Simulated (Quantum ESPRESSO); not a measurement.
Something may be wrong with this Quantum ESPRESSO 7.5 calculation of MnAu.

The input pw.in:

```
&CONTROL
  calculation = 'scf'
  prefix = 'pwscf'
  outdir = './tmp'
  pseudo_dir = './pseudo'
  tprnfor = .true.
  tstress = .true.
  disk_io = 'nowf'
/
&SYSTEM
  ibrav = 0
  nat = 2
  ntyp = 2
  ecutwfc = 52
  ecutrho = 414
  nbnd = 23
  occupations = 'smearing'
  smearing = 'fd'
  degauss = 0.00367493
  nspin = 2
  starting_magnetization(1) = 0
  starting_magnetization(2) = 0.2667
  noncolin = .true.
/
&ELECTRONS
  conv_thr = 4d-10
  electron_maxstep = 100
  mixing_beta = 0.3
/
ATOMIC_SPECIES
Au   196.9666 au_pbesol_v1.uspp.F.UPF
Mn    54.9380 mn_pbesol_v1.5.uspp.F.UPF
CELL_PARAMETERS angstrom
   3.1887250000    0.0000000000    0.0000000000
   0.0000000000    3.1887250000    0.0000000000
   0.0000000000    0.0000000000    3.3098630000
ATOMIC_POSITIONS crystal
Au     0.0000000000    0.0000000000    0.0000000000
Mn     0.5000000000    0.5000000000    0.5000000000
K_POINTS automatic
7 7 7 0 0 0
```

Potentials or basis: GBRV 1.5 PBEsol.

The run is started by

```sh
$ OMP_NUM_THREADS=1 mpirun -n 2 pw.x -nk 2 -in pw.in > pw.out
```

pw.out:

```text
This program is part of the open-source Quantum ESPRESSO suite
     for quantum simulation of materials; please cite
         "P. Giannozzi et al., J. Phys.:Condens. Matter 21 395502 (2009);
         "P. Giannozzi et al., J. Phys.:Condens. Matter 29 465901 (2017);
         "P. Giannozzi et al., J. Chem. Phys. 152 154105 (2020);
     in publications or presentations arising from this work. More details at

 %%%%%%%%%%%%%%%%%%%%%%%%%%%%%%%%%%%%%%%%%%%%%%%%%%%%%%%%%%%%%%%%%%%%%%%%%%%%%%
     Error in routine iosys (1):
     noncolin .and. nspin==2 are conflicting flags
 %%%%%%%%%%%%%%%%%%%%%%%%%%%%%%%%%%%%%%%%%%%%%%%%%%%%%%%%%%%%%%%%%%%%%%%%%%%%%%

     stopping ...

"abort". This may have caused other processes in the application to be
```

Problem. Diagnose the run.

Solution. The input was rejected before any iteration. The input holds a flaw that was put in on purpose: collinear and non-collinear spin both asked (nspin = 2; noncolin = yes).

Cost: the PBEsol single point behind this (2 atoms in its input) lasted 0.74 s of wall time on 2 MPI ranks of Arm Neoverse V1. The host was shared, so the time is rough.
